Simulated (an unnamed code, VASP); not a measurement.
## One calculation of Cr, two programs

```
Cr
1.0
    -1.32659    1.32659    1.38427
     1.32659   -1.32659    1.38427
     1.32659    1.32659   -1.38427
Cr
1
Direct
  0.00000 0.00000 0.00000
```

Change from the starting cell: strain -0.080 along x and y, -0.040 along z, atoms carried along.

Alike in both runs: task single point; functional PBE; k mesh 24 × 24 × 24; occupations gaussian, width 0.15 eV; no spin polarisation.

|  | VASP | unnamed code |
| --- | --- | --- |
| version | VASP 6.6.1 | unnamed code |
| potentials or method | VASP PAW PBE potentials, release 64 (Cr_pv) | scalar-relativistic, plane waves, PAW |
| plane-wave cutoff (eV) | 520 | 420 |
| valence electrons in the cell | 12 | 14 |

VASP gave:

```
gap on the k mesh at the Fermi level (eV)       : none
pressure (GPa)                                  : 62.8
largest component of the traceless stress (GPa) : 14.22
```

Problem. Estimate the unnamed code's values.

Solution. gap on the k mesh at the Fermi level (eV): none; pressure (GPa): 62.9; largest component of the traceless stress (GPa): 14.30.

A gap of «none» marks a metal or a gap that the smearing closes. The functional is the same, so the differences come from potentials, cutoffs and numerics. The two sets of potentials don't hold the same shells in valence.

Caveats: the cell as given lies far from equilibrium; so large a pressure means that the cell lies far from this level's equilibrium, or that cutoff or potentials fall short (VASP); the run has no spin polarisation. Spin polarisation is off, so any magnetic state and its effect on volume and gap are missing.

Run times:

- unnamed code: 5.6 s of wall time on 1 thread of an Arm Neoverse V2, started by `dft run input.yaml --threads 1 --pin off --max-ram 2560MiB --backend cpu --events-out ev --progress --plain --runs-dir out`.

Each time is that of a single run on a shared host, so it is rough. A run may also have computed things that aren't shown. The unnamed code was a development build.
